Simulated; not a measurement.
Here is a calculation.

The input input.yaml:

```yaml
crystal:
  lattice:
    - [2.83, 0.0, 0.0]
    - [0.0, 2.83, 0.0]
    - [0.0, 0.0, 3.66]
  atoms:
    - { symbol: Pt, position: [0.5, 0.5, 0.5] }
    - { symbol: Mn, position: [0.0, 0.0, 0.0], spin: 4.0 }
hamiltonian:
  xc: pbesol
  pseudopotentials: { kind: paw }
magnetization:
  spin_polarized: true
kpoints:
  mp_grid: { grid: [9, 9, 7] }
  band_path:
    path:
      - [[0.0, 0.0, 0.0], [0.0, 0.5, 0.0], [0.5, 0.5, 0.0], [0.0, 0.0, 0.0], [0.0, 0.0, 0.5], [0.0, 0.5, 0.5], [0.5, 0.5, 0.5], [0.0, 0.0, 0.5]]
      - [[0.0, 0.5, 0.0], [0.0, 0.5, 0.5]]
      - [[0.5, 0.5, 0.0], [0.5, 0.5, 0.5]]
    npoints: 14
scf:
  occupations: { method: fermi_dirac, width: 0.05 }
  n_extra_bands: 6
output:
  forces: true
  stress: true
  eigenvalues: true
  fatbands: false
```

Potentials or basis: built-in PAW.

The run is started by

```bash
$ dft run input.yaml --threads 2 --pin off --max-ram 5632MiB --backend cpu --events-out ev --progress --plain --runs-dir out
```

Problem. Estimate the band gap on the k mesh.

Solution. None (metal or under the smearing width).

Problem. Predict the pressure.

Solution. -4.1 GPa.

Levels at the corners of the path, in eV from the Fermi level:
Spin up:
| point | band 16 | band 17 | band 18 | band 19 | band 20 | band 21 |
| --- | --- | --- | --- | --- | --- | --- |
| Γ | -1.31 | -0.41 | -0.08 | -0.08 | 2.84 | 10.24 |
| X | -2.10 | -1.77 | -1.63 | 0.26 | 1.36 | 10.77 |
| M | 0.06 | 0.06 | 0.09 | 0.99 | 0.99 | 6.56 |
| Γ | -1.31 | -0.41 | -0.08 | -0.08 | 2.84 | 10.24 |
| Z | -1.89 | -1.85 | -1.85 | -1.37 | -1.08 | 14.82 |
| R | -0.79 | -0.56 | -0.40 | -0.30 | -0.19 | 4.32 |
| A | -1.66 | -0.90 | 0.10 | 6.67 | 6.67 | 6.96 |
| Z | -1.89 | -1.85 | -1.85 | -1.37 | -1.08 | 14.82 |
| X | -2.10 | -1.77 | -1.63 | 0.26 | 1.36 | 10.77 |
| R | -0.79 | -0.56 | -0.40 | -0.30 | -0.19 | 4.32 |
| M | 0.06 | 0.06 | 0.09 | 0.99 | 0.99 | 6.56 |
| A | -1.66 | -0.90 | 0.10 | 6.67 | 6.67 | 6.96 |
Spin down:
| point | band 12 | band 13 | band 14 | band 15 | band 16 | band 17 | band 18 | band 19 |
| --- | --- | --- | --- | --- | --- | --- | --- | --- |
| Γ | -2.32 | -2.32 | -1.05 | 0.44 | 1.64 | 2.53 | 2.63 | 2.63 |
| X | -3.18 | -2.47 | -1.55 | -0.22 | 0.08 | 1.25 | 1.73 | 1.77 |
| M | -4.55 | 0.46 | 1.45 | 1.49 | 1.49 | 2.72 | 2.75 | 2.75 |
| Γ | -2.32 | -2.32 | -1.05 | 0.44 | 1.64 | 2.53 | 2.63 | 2.63 |
| Z | -2.13 | -2.08 | -2.08 | -0.87 | -0.33 | 1.39 | 1.39 | 1.49 |
| R | -2.41 | -2.32 | -0.27 | -0.27 | 0.80 | 0.90 | 2.44 | 2.59 |
| A | -1.45 | -1.43 | -0.77 | -0.77 | 0.47 | 2.06 | 3.05 | 7.10 |
| Z | -2.13 | -2.08 | -2.08 | -0.87 | -0.33 | 1.39 | 1.39 | 1.49 |
| X | -3.18 | -2.47 | -1.55 | -0.22 | 0.08 | 1.25 | 1.73 | 1.77 |
| R | -2.41 | -2.32 | -0.27 | -0.27 | 0.80 | 0.90 | 2.44 | 2.59 |
| M | -4.55 | 0.46 | 1.45 | 1.49 | 1.49 | 2.72 | 2.75 | 2.75 |
| A | -1.45 | -1.43 | -0.77 | -0.77 | 0.47 | 2.06 | 3.05 | 7.10 |

Caveat: spin-orbit coupling is left out, which moves the levels of the heavy elements; the PAW data sets come from PBE, with cores solved anew for the run's functional, which leaves a small shift of forces and pressure.
